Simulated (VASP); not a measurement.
The system is In2Au.

```
Au In
1.0
     0.00000    3.25100    3.25100
     3.25100    0.00000    3.25100
     3.25100    3.25100    0.00000
Au In
1 2
Direct
  0.00000 0.00000 0.00000
  0.75000 0.75000 0.75000
  0.25000 0.25000 0.25000
```

- Program: VASP 6.6.1
- Task: relaxation of cell and atoms
- Functional: BLYP
- Dispersion: D4
- Potentials or basis: VASP PAW PBE potentials, release 64 (Au, In_d)
- Cutoff: 600 eV
- k mesh: 7 × 7 × 7
- Occupations: fermi-dirac, width 0.05 eV
- Spin: no spin polarisation

At the start: pressure 6.6 GPa; volume 22.91 Å³/atom.

**Question.** Where does the relaxation end?

**Answer.** Over 3 steps the energy falls by 42.8 meV/atom and the volume is 25.18 Å³/atom (+9.9 %); space group Fm-3m (No. 225, to 0.05 Å).

The path:
```
step  energy change (eV)  largest force (eV/Å)  pressure (GPa)  volume (Å³)
   1              0.0000                0.0000            6.61        68.72
   2             -0.1095                0.0000           -1.88        78.55
   3             -0.1285                0.0000           -0.01        75.54
```

Final structure:
```
Au In
1.0
     0.00000    3.35511    3.35511
     3.35511    0.00000    3.35511
     3.35511    3.35511    0.00000
Au In
1 2
Cartesian
  0.0000 0.0000 0.0000
  5.0327 5.0327 5.0327
  1.6776 1.6776 1.6776
```

Caveat: the PAW data sets were made with another functional, which shifts forces and pressure a little; pairwise dispersion overbinds metals, which lowers pressure and volume.

Cost: the BLYP+D4 cell relaxation behind this (3 atoms in its input) took 3.5 min (wall time) on one MPI rank of Intel Xeon Platinum 8488C (Sapphire Rapids). Command: `mpirun -np 1 vasp_std > vasp.out`. The host was shared with other jobs.
